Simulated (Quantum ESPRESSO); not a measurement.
## BiBrO: equation of state with PBEsol

Crystal: BiBrO.

```
CELL_PARAMETERS angstrom
3.91600 0.00000 0.00000
0.00000 3.91600 0.00000
0.00000 0.00000 8.07700
ATOMIC_POSITIONS crystal
Bi 0.50000 0.00000 0.84600
Bi 0.00000 0.50000 0.15400
Br 0.50000 0.00000 0.34700
Br 0.00000 0.50000 0.65300
O 0.50000 0.50000 0.00000
O 0.00000 0.00000 0.00000
```

- Program: Quantum ESPRESSO 7.5
- Task: equation of state
- Functional: PBEsol
- Potentials or basis: PseudoDojo 0.4.1 SR PBEsol standard
- Cutoff: 1143 eV
- Density cutoff: 4572 eV
- k mesh: 7 × 7 × 4
- Occupations: fermi-dirac, width 0.05 eV
- Spin: no spin polarisation
- Mixing beta: 0.5
- Most SCF iterations: 120
- SCF threshold: 1.2e-09 Ry

The equilibrium volume is 20.73 Å³/atom. The bulk modulus at fixed shape and positions is 89 GPa and the pressure derivative of the bulk modulus is 4.5.

Energy against volume, from the lowest point:
```
volume (Å³/atom)  energy (meV/atom)
          19.405              26.60
          19.818              12.07
          20.231               3.41
          20.644               0.00
          21.056               1.30
          21.469               6.80
          21.882              16.08
```

All runs of the series together: 12 min on 2 threads of Arm Neoverse V2 (shared host).

Caveat: the cell was scaled at fixed shape and fractional positions, which overstates the stiffness of a crystal with free parameters, most of all of layers and chains.
